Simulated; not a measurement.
All numbers below come from DFT PBE, scalar-relativistic, plane waves, PAW. All cells share a 420 eV cutoff and Γ-centred k meshes spaced at most 0.3 Å⁻¹ (0.19 for metals, 2π included).

All energies are static (0 K, no zero-point motion). Larger cells and other orderings weren't all tried, so the list isn't exhaustive. The k mesh leaves about 4 meV/atom of noise in metals. No run is spin-polarised.

Question: Which is lower for CaNi2, the cubic Laves (C15) or the fluorite structure, and by how much?

Answer: The cubic Laves (C15) structure, by 1037 meV/atom. It takes 15.5 Å³/atom against 19.6.

Cost: 5 of the runs behind this (PBE cell relaxation) needed 10 to 60 s of wall time each (median 47 s), on 1 to 2 threads of various Arm Neoverse and Intel Xeon processors. Shared hosts; development build.
